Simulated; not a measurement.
# TiSe: the effect of screening

Crystal: TiSe.

```
Se Ti
1.0
     4.17836    0.00000    0.00000
     0.00000    4.17836    0.00000
     0.00000    0.00000    5.98442
Se Ti
2 2
Direct
  0.00000 0.50000 0.76056
  0.50000 0.00000 0.23944
  0.00000 0.00000 0.00000
  0.50000 0.50000 0.00000
```

The cell comes from a database or a generator and needn't be the stable form of this composition.

Alike in all runs:

- Program: an electronic-structure code
- Task: single point
- Functional: HSE06 form with a typed share of exact exchange
- Potentials or basis: built-in PAW
- Cutoff: 420 eV (not typed: the program's choice for these potentials)
- k mesh: 4 × 4 × 3
- Occupations: fermi-dirac, width 0.05 eV
- Spin: no spin polarisation
- Screening (1/Å): 0.6
- Share of exact exchange: 0.25

Q: One run gave: pressure -1.4 GPa; largest force 0.21 eV/Å. Which screening did it use?
A. 0.3
B. 0.6
C. 0.4
D. 0.2
E. 0.1

A: C.

```tsv
screening	pressure (GPa)	largest force (eV/Å)
0.1	-2.0	0.25
0.15	-1.9	0.26
0.2	-1.9	0.25
0.3	-1.6	0.23
0.4	-1.4	0.21
0.6	-1.0	0.12
```

Caveats: all runs use coarse meshes; the PAW data sets come from PBE, with cores solved anew for the run's functional, which leaves a small shift of forces and pressure; the thresholds are loose for stress.

Run times: 6 timed runs behind this (inputs of 4 atoms) took 34 to 38 s of wall time each (median 36 s), on 2 threads of Intel Xeon 6975P-C (Granite Rapids). Launch command: `dft run input.yaml --threads 2 --pin off --max-ram 5632MiB --backend cpu --events-out ev --progress --plain --runs-dir out`. The hosts were shared with other jobs. The program was a development build.
